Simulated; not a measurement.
The system is CrB2.

```
Cr B
1.0
     2.97000    0.00000    0.00000
    -1.48500    2.57210    0.00000
     0.00000    0.00000    3.07000
Cr B
1 2
Direct
  0.00000 0.00000 0.00000
  0.66667 0.33333 0.50000
  0.33333 0.66667 0.50000
```

Alike in all runs: program unnamed; functional PBEsol; potentials or basis built-in PAW; cutoff 420 eV (not typed: the program's choice for these potentials); k mesh 10 × 10 × 9; occupations fermi-dirac, width 0.05 eV.

The same cell was started in several ways:

| start | free energy over the lowest (meV/atom) | net moment (μB) | site or absolute moments (μB) | gap |
| --- | --- | --- | --- | --- |
| collinear spin, ferromagnetic start of up to 4.5 μB | 0.0 | 1.15 | Cr +1.08; B -0.01 | none (metal or under the smearing width) |
| collinear spin, ferromagnetic start of up to 3 μB | 0.0 | 1.15 | Cr +1.08; B -0.01 | none (metal or under the smearing width) |
| collinear spin, random start of up to 2.77 μB | 0.0 | 1.15 | Cr +1.08; B -0.01 | none (metal or under the smearing width) |
| no spin polarisation | 18.1 | - | - | none (metal or under the smearing width) |

Allowing spin polarisation gains 18 meV/atom. A still lower state may exist.

Caveats: a cell with one magnetic atom can't hold antiferromagnetic order, which such compounds often take (some runs); the moment fell far below its start of 4.5 μB, so a state of higher moment may lie lower in energy (some runs).

Time and hardware: 4 timed runs behind this (PBEsol single point; inputs of 3 atoms) took 1.6 to 3.9 s of wall time each, on 2 threads of Arm Neoverse V2. Launch command: `dft run input.yaml --threads 2 --pin off --max-ram 5632MiB --backend cpu --events-out ev --progress --plain --runs-dir out`. The hosts were shared, so the times are rough. The program was a development build.
